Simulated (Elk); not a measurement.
Runs of Elk 11.2.3 (patched build) on SnTe. The structure is cubic, space group F-43m (No. 216). The conventional cell has a = 7.222 Å, b = 7.222 Å, c = 7.222 Å, α = 90.00°, β = 90.00°, γ = 90.00°. Te (site symmetry -43m) is surrounded by 4 Sn at 3.13 Å. Around Sn (site symmetry -43m) lie 4 Te at 3.13 Å. Measurements of this composition are mostly on another form, of space group No. 225.

| task | level | potentials or basis | spin | cell | k mesh | band path | tasks | muffin-tin radii | gmaxvr | lmaxapw | rgkmax | gap on the mesh (eV) |
| --- | --- | --- | --- | --- | --- | --- | --- | --- | --- | --- | --- | --- |
| bands dos | TB-mBJ | APW+lo | off | as given | 7 × 7 × 7 | G-X-W-K-G-L-U-W-L-K | [0, 21, 10] | Te 2.6, Sn 2.6 bohr | 14 | 9 | 8 | 0.70 |
| single point | PBEsol | APW+lo converged | off | atoms moved at random, drawn with an rms of 0.05 Å | 7 × 7 × 7 | - | [0] | Sn 2.6, Te 2.6 bohr | 20 | 10 | 10 | 0.26 |
| band structure | TB-mBJ | APW+lo | SOC, no magnetisation | as given | 5 × 5 × 5 | G-X-W-K-G-L-U-W-L-K | [0, 21] | Te 2.6, Sn 2.6 bohr | 14 | 9 | 8 | (a) |
| single point | PBEsol | APW+lo converged | off | as given | 7 × 7 × 7 | - | [0, 33, 43, 53] | Sn 2.6, Te 2.6 bohr | 20 | 10 | 10 | 0.29 |

Alike in all rows: smearing fermi-dirac 0.05 eV.

Task: Estimate the missing entries.

Result: (a) 0.61.

Caveats: some core charge leaks from the spheres; spin-orbit coupling is left out, which moves the levels of the heavy elements (some runs); this is a model potential without an energy functional, so only levels have meaning (some runs); the mesh misses the band edges, which the band path finds closer together (some runs); an odd mesh through Γ misses points on the zone boundary, where band edges often lie (some runs); spin-orbit coupling enters by a second variation, which tends to give splittings of heavy p shells too low and no reliable volumes (some runs).

A k mesh can miss the band edges, and rows without SOC leave out spin-orbit coupling on Sn, Te.

Cost: 4 timed runs behind this (inputs of 2 atoms) needed 2.2 to 38 min of wall time each, on 2 threads of Arm Neoverse V2 or Intel Xeon 6975P-C (Granite Rapids). Of these: TB-mBJ band structure with spin-orbit coupling, 5 min; PBEsol single point (2 runs), 3.7 to 38 min each. Launch command: `OMP_NUM_THREADS=2 elk`. The times give a sense of scale, and aren't a controlled comparison. The hosts were shared with other jobs, which can slow a run.
